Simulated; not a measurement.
# LiMnO$_{2}$: Heisenberg model from the force theorem

The calculation used DFT PBE+U, scalar-relativistic, plane waves, PAW.

```yaml
crystal:
  lattice:
    - [2.72037, -1.40494, 0.00000]
    - [2.72037, 1.40494, 0.00000]
    - [-2.36769, 0.00000, 4.80626]
  atoms:
    - { symbol: Li, position: [0.50000, 0.50000, 0.50000] }
    - { symbol: Mn, position: [0.00000, 0.00000, 0.00000] }
    - { symbol: O, position: [0.72637, 0.72637, 0.23377] }
    - { symbol: O, position: [0.27363, 0.27363, 0.76623] }
```

The plane-wave cutoff is 420 eV. The Γ-centred k-mesh is 12×12×6 and the occupation rule is Fermi–Dirac smearing, 0.05 eV. The U_eff on Löwdin-orthogonalised atomic d orbitals is Mn 3.9 eV. The list of starting moments (μB, in atom order) is 0 4 0 0 and the check for lower electronic states after the SCF is on.

The cell is taken as given, not relaxed at this level: it stands at 7.9 GPa with forces up to 0.35 eV/Å, and couplings move with the geometry.

Converged site moments (μB): Mn +3.31. Site moments are spin moments in atom-centred spheres that scale with the neighbour distance. Atoms are counted from 1 in the order above. Couplings come from the magnetic force theorem on a 10×10×6 mesh, for E = −Σ J e·e over ordered pairs of unit vectors, so positive J favours parallel moments.

What are the nearest couplings and the ordering temperature?

The couplings:

```csv
atom,partner,distance (Å),J (meV),count
Mn2,Mn2,2.81,-11.33,2
Mn2,Mn2,3.06,-2.92,4
Mn2,Mn2,5.02,0.05,4
Mn2,Mn2,5.02,0.04,4
Mn2,Mn2,5.36,-0.06,2
Mn2,Mn2,5.44,-0.07,2
Mn2,Mn2,5.62,-0.31,2
Mn2,Mn2,5.71,-0.18,2
Mn2,Mn2,6.05,0.07,4
Mn2,Mn2,6.12,0.14,4
Mn2,Mn2,6.36,-0.02,4
Mn2,Mn2,6.40,0.05,4
```

With all couplings within the mesh's reach, farther shells too, the ordering temperature for classical moments is 180 K in mean field, which tends to overestimate it. It belongs to the order with wave vector (0.00, -0.50, -0.50) in units of the cell's reciprocal vectors, which these couplings favour, so the state that was run needn't be the lowest (a margin of a few per cent between wave vectors isn't resolved by couplings this rough).

Cost: 1 run of about 3.8 core-minutes, on AMD EPYC 9R45 (Zen 5) (shared hosts).